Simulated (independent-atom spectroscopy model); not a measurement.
Simulated ion backscattering from a thin film (Rutherford cross sections with L'Ecuyer screening, mean atomic weights, no energy loss or resonances); ideal resolution, and atoms about as light as the ion give no peak. Conditions: 0.2 MeV ¹H ions, scattering angle 170°.

Question: Which composition gives this spectrum?

| energy (keV) | relative intensity |
| --- | --- |
| 190.1 | 37.5 |
| 193.2 | 38.3 |
| 196.1 | 100.0 |

In this model the signal per atom, relative to the largest, is 0.188 for the peak at 190.1, 0.383 for the peak at 193.2, 1.00 for the peak at 196.1.

A. TlIn₃Se₄
B. TlInSe₂
C. TlIn₅Se₈
D. Tl₃In₅Se₈

Answer: B. Assignments: 190.1 Se, 193.2 In, 196.1 Tl. Intensity over signal per atom gives Se 37.5/0.188 ≈ 200, In 38.3/0.383 ≈ 100, Tl 100.0/1.00 ≈ 100, in the ratio 2 : 1 : 1.
